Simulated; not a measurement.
AlGaN₂: the gap against volume

AlGaN₂, P3m1, a = 3.119 Å, c = 5.052 Å. The structure is a Materials Project entry; whether it is the stable form wasn't checked. The program: LDA, PAW, 420 eV, Γ-centred 12×12×6 mesh on 4 atoms, Gaussian smearing 0.02 eV; no spin polarisation. Shape and atoms are relaxed at each volume; x = ln(V/V0) with V0 = 10.644 Å³/atom. The gap is read at the mesh points alone.

| x | gap y (eV) |
| --- | --- |
| -0.1278 | 4.041 |
| -0.0943 | 3.789 |
| -0.0619 | 3.548 |
| -0.0305 | 3.312 |
| 0.0000 | 3.087 |
| 0.0296 | ? |
| 0.0583 | 2.657 |
| 0.0953 | 2.390 |

**Question.** Fit a straight line to the other rows, give the volume deformation potential of the gap and its pressure coefficient, and predict the missing gap. B0 = 206.9 GPa.

**Answer.** Means x = -0.02299, y = 3.2606; Σ(Δx)² = 0.03877, ΣΔxΔy = -0.2871; the slope is their ratio. y = 3.0904 − 7.4048 x. The slope is the deformation potential a = dE_g/d ln V = -7.40 eV, and dE_g/dP = −a/B0 = 35.8 meV/GPa. At x = 0.0296 the fit asked for gives 2.871 eV. The run gave 2.867 eV, so the fit is 0.004 eV too high, within twice the rms miss on the fitted rows (0.003 eV).

Semilocal functionals give gaps under the measured ones; changes of the gap mostly carry over better.

Wall-clock times with 4 atoms in the input, where recorded: LDA cell relaxation, 27 s on one thread of Intel Xeon 6975P-C (Granite Rapids); LDA fixed-volume relaxation (7 runs), 46 to 65 s each on one thread of AMD EPYC (Zen 3). The times give a sense of scale, and aren't a controlled comparison. The hosts were shared, so the times are rough. The program was a development build.
